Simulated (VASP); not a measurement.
Input of a VASP 6.6.1 run:

Contents of INCAR:

```
  PREC = Accurate
  ENCUT = 600
  EDIFF = 1E-7
  ISMEAR = 1
  SIGMA = 0.1
  LREAL = F
  LASPH = T
  NELM = 80
  ALGO = Normal
  ISIF = 3
  LWAVE = F
  LCHARG = F
  GGA = PS
  IBRION = 2
  NSW = 90
  EDIFFG = -0.005
```

KPOINTS

```
regular mesh
0
Gamma
  12 12 12
```

The input POSCAR:

```
ScAs                                    
1.0
    0.0000000000      2.7089433171      2.7089433171
    2.7089433171      0.0000000000      2.7089433171
    2.7089433171      2.7089433171      0.0000000000
  Sc              As            
     1     1
Direct
     0.0000000000000000    0.0000000000000000    0.0000000000000000
     0.5000000000000000    0.5000000000000000    0.5000000000000000
```

Potentials or basis: VASP PAW PBE potentials, release 64 (Sc_sv, As).

Command:

```console
$ cat potpaw_PBE.64/Sc_sv/POTCAR potpaw_PBE.64/As/POTCAR > POTCAR
$ mpirun -np 1 vasp_std > vasp.out
```

(1) Estimate the band gap on the k mesh.

## Answers

(1) none (metal or under the smearing width).

Caveat: the relaxation stopped at its first step, so nothing moved.

The PBEsol cell relaxation behind this (2 atoms in its input) needed 21 s of wall time on one MPI rank of Intel Xeon Platinum 8488C (Sapphire Rapids). The host was shared with other jobs, which can slow a run.
